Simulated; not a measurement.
# ZrPbO3 (Pm-3m): notebook, part 2 of 2

Earlier steps stand in the parts before.

### 3 Born charges and dielectric tensor, PBEsol

input.yaml

```yaml
crystal:
  lattice:
    - [4.208933, 0.0, 0.0]
    - [0.0, 4.208933, 0.0]
    - [0.0, 0.0, 4.208933]
  atoms:
    - { symbol: Pb, position: [0.5, 0.5, 0.5] }
    - { symbol: Zr, position: [0.0, 0.0, 0.0] }
    - { symbol: O, position: [0.0, 0.5, 0.0] }
    - { symbol: O, position: [0.0, 0.0, 0.5] }
    - { symbol: O, position: [0.5, 0.0, 0.0] }
hamiltonian:
  xc: pbesol
  pseudopotentials: { kind: paw }
kpoints:
  mp_grid: { grid: [6, 6, 6] }
scf:
  occupations: { method: fixed }
output:
  eigenvalues: true
dielectric:
  method: response
```

Potentials or basis: built-in PAW.

The run is started by

```console
dft run input.yaml --threads 2 --pin off --max-ram 5632MiB --backend cpu --events-out ev --progress --plain --runs-dir out
```

The program printed:

```text
Warning: RAYON_NUM_THREADS=2 ignored (pool sized by the plan → 2); use --threads N
Engine: dft, aarch64-unknown-linux-gnu
Pseudopotentials: kind: paw
Pseudopotential: Pb, paw, valence charge 14, recommended cutoff 420 eV (normal), Pb.paw
Pseudopotential: Zr, paw, valence charge 12, recommended cutoff 420 eV (normal), Zr.paw
Pseudopotential: O, paw, valence charge 6, recommended cutoff 420 eV (normal), O.paw
Functional definition: PBEsol
  exchange = pbesol_x
  correlation = pbesol_c
Crystal: 5 atoms, lattice volume = 74.562 Å³
Basis set: ecut = 420 eV, 1419 PW (Γ), exchange–correlation on 60×60×60 points (8 copies of the dense FFT grid, shifted against one another)
Bands: 27, of which v1, the nominal top of the filled ones, is band 22 counted from 1 (21 counted from 0)
Symmetry: 48 space group operations
k-points: 40 of 216 (irreducible under 8 space group operations, time reversal used)
Non-local potential: Pb, projectors of the file, l = 0: 2, l = 1: 2, l = 2: 2, l = 3: 2
Non-local potential: Zr, projectors of the file, l = 0: 3, l = 1: 2, l = 2: 2, l = 3: 2
Non-local potential: O, projectors of the file, l = 0: 2, l = 1: 2, l = 2: 1
PAW form: soft (Blöchl's): semilocal exchange-correlation on the pseudo side does not see the compensation charge
PAW frozen core: Pb, regenerated for the run's functional, and the local potential with it (the file was generated under x = pbe(κ = 0.804, μ = 0.2195149727645171), c = pbe(β = 0.06672455060314922))
PAW frozen core: Zr, regenerated for the run's functional, and the local potential with it (the file was generated under x = pbe(κ = 0.804, μ = 0.2195149727645171), c = pbe(β = 0.06672455060314922))
PAW frozen core: O, regenerated for the run's functional, and the local potential with it (the file was generated under x = pbe(κ = 0.804, μ = 0.2195149727645171), c = pbe(β = 0.06672455060314922))
PAW one-centre angular grid: Pb, 590 points (default); XC on 64 Gauss nodes
PAW one-centre angular grid: Zr, 590 points (default); XC on 64 Gauss nodes
PAW one-centre angular grid: O, 110 points (default); XC on 64 Gauss nodes
Initial density: superposition of atomic densities (neutral atoms: chi_scale 0, normalization atom), corrected by the library's trained network
Initial wavefunctions: pseudopotential atomic-orbital guess
Functional: x = pbesol(κ = 0.804, μ = 0.12345679012345678), c = pbesol(β = 0.046)
SCF iter   1: F=—  HF=-17570.768666 eV  |F-HF|=—  |Δ(HF+E_count)|=         —  Δρ=1.67e-2  dr2=1.86e-1  ethr=1.77e-3  ⟨swp⟩=4.9  Hψ=4330  notcnv=0  defer=102
preconditioner: auto → Resta (q_TF=auto, 2.499 Å⁻¹)  ε∞=4.3  [insulator: Δε(μ)=1.988 eV  Ē_g=15.411 eV  n_scr=18 (ndim 8)  ℏωp=27.9 eV  f_vac=0.000  ε∞_Penn≈4.3]
SCF iter   2: F=—  HF=-17570.730585 eV  |F-HF|=—  |Δ(HF+E_count)|=   3.81e-2  Δρ=5.64e-3  dr2=1.63e-2  ethr=4.24e-4  ⟨swp⟩=2.3  Hψ=1908  notcnv=0  defer=103
[... 29 lines left out ...]
  E_band       = -151.683459
  E_kinetic    = 1139.726015
  E_local      = -2564.205580  (includes V_loc(G=0)·N_el)
  E_nonlocal   = 573.665711
  E_hartree    = 908.978496
  E_xc         = -598.878503
  E_vxc        = -604.276056  (∫ρ·V_xc dr)
  E_paw        = -13606.717865  (= ΣΔE_a)
  E_vpaw       = -514.557933  (= ΣTr[D̂ρ^β])
  E_aug_tail   = 0.007362  (compensation charges beyond the density's cutoff)
  E_ewald      = -3423.636094
  E_core_change = 0.333701  (= ΣΔE_core)
  E_smearing   = -0.000000  (= −TS)
  E_closure    = -0.000000  (closes the sum)
  Σ components = -17570.726758   (vs F -17570.726758, Δ=0.00e0)
--- Band table (eV; the first three rows and the last of 40) ---
  k-point 0: bands = ["-38.0817", "-16.2563", "-16.2563", "-16.2563", "-7.6332", "-7.2846", "-7.2846", "-6.8234", "-6.8234", "-6.8234", "-6.6194", "-6.6194", "2.6138", "6.4747", "6.4747", "6.4747", "7.9928", "7.9928", "7.9928", "8.4892", "8.4892", "8.4892", "12.4983", "12.4983", "12.4983", "15.0723", "15.0723"]
  k-point 1: bands = ["-38.0810", "-16.3174", "-16.2549", "-16.2549", "-7.5341", "-7.2443", "-7.1689", "-6.8274", "-6.8274", "-6.8229", "-6.6614", "-6.5670", "2.4161", "6.5059", "6.5059", "6.5587", "7.8117", "7.8117", "7.9300", "7.9523", "8.4493", "8.4493", "12.5100", "12.9833", "12.9833", "13.8292", "14.9495"]
  k-point 2: bands = ["-38.0795", "-16.4345", "-16.2520", "-16.2520", "-7.4113", "-7.1376", "-6.9635", "-6.8356", "-6.8356", "-6.8221", "-6.7713", "-6.3325", "2.0786", "5.7497", "6.5403", "6.5403", "7.5076", "7.5076", "7.8102", "8.2346", "8.4496", "8.4496", "12.0826", "12.5336", "13.6934", "13.6934", "14.9576"]
  k-point 39: bands = ["-38.0732", "-16.4757", "-16.4757", "-16.4757", "-7.0168", "-7.0168", "-7.0168", "-6.7981", "-6.7981", "-5.9426", "-5.9426", "-5.9426", "2.8882", "4.5819", "4.5819", "4.5819", "5.1846", "5.1846", "5.4249", "8.9318", "8.9318", "8.9318", "14.3356", "14.3356", "14.3356", "15.8141", "15.8141"]
--- Dielectric response (ions clamped): 3 representative field directions + reference, inside a basis on a mesh of 216 k-points (Σ response iterations 15) ---
  ε∞ (high-frequency dielectric tensor):
        6.999048     0.000000     0.000000
        0.000000     6.999048     0.000000
        0.000000     0.000000     6.999048
  Born effective charges Z* (e; rows j = field, columns β = displacement):
    site 0:
         3.89543   -0.00000   -0.00000
         0.00000    3.89543    0.00000
         0.00000   -0.00000    3.89543
    site 1:
         5.92623   -0.00000    0.00000
        -0.00000    5.92623    0.00000
         0.00000   -0.00000    5.92623
    site 2:
        -2.44838    0.00000    0.00000
         0.00000   -4.92490    0.00000
         0.00000   -0.00000   -2.44838
    site 3:
        -2.44838    0.00000    0.00000
        -0.00000   -2.44838    0.00000
         0.00000    0.00000   -4.92490
    site 4:
        -4.92490   -0.00000    0.00000
        -0.00000   -2.44838    0.00000
         0.00000   -0.00000   -2.44838
  Z* charge neutrality: 1.433e-2 e pre-enforcement
  solved inside a basis spanned on kpoints, on 6×6×6 k-points, its susceptibility summed on 10×10×10: ε∞ is read to err by 2.8e-2, Z* by 4.2e-2 e (field_mesh: kpoints solves on kpoints); Z* is corrected for what the basis lacks
```

Run time: 27 s. Hardware: 2 threads of Arm Neoverse V2, shared host; peak memory 0.62 GiB.

What came out:

- Free energy: -17570.7268 eV
- Band gap on the k mesh: 2.19 eV, indirect (least direct gap 2.34 eV)
- Electronic dielectric tensor (diagonal): 7.00
- Born charges (mean of the diagonal): Pb +3.90; Zr +5.93; O -3.27 e

Levels at points of the mesh, in eV from the valence-band top:
```tsv
k point	band 20	band 21	band 22	band 23	band 24	band 25
(0.00, 0.00, 0.00)	-0.46	-0.46	-0.46	3.55	3.55	3.55
(0.00, 0.00, -0.50)	-0.49	-0.49	-0.14	2.19	3.59	4.85
(0.00, -0.50, -0.50)	-1.67	-0.88	0.00	4.13	4.21	4.21
(-0.50, 0.00, 0.00)	-0.49	-0.49	-0.14	2.19	3.59	4.85
(-0.50, 0.00, -0.50)	-1.67	-0.88	0.00	4.13	4.21	4.21
(-0.50, -0.50, -0.50)	-0.02	-0.02	-0.02	5.38	5.38	5.38
```

Electronic dielectric tensor:
```
7.00 0.00 0.00
0.00 7.00 0.00
0.00 0.00 7.00
```

Born effective charge tensors (e):
atom 1, Pb
```
3.90 0.00 0.00
0.00 3.90 0.00
0.00 0.00 3.90
```
atom 2, Zr
```
5.93 0.00 0.00
0.00 5.93 0.00
0.00 0.00 5.93
```
atom 3, O
```
-2.45  0.00  0.00
 0.00 -4.92  0.00
 0.00  0.00 -2.45
```
atom 4, O
```
-2.45  0.00  0.00
 0.00 -2.45  0.00
 0.00  0.00 -4.92
```
atom 5, O
```
-4.92  0.00  0.00
 0.00 -2.45  0.00
 0.00  0.00 -2.45
```

Caveat: spin-orbit coupling is left out, which as a rule narrows the gap of such compounds by several tenths of an eV.
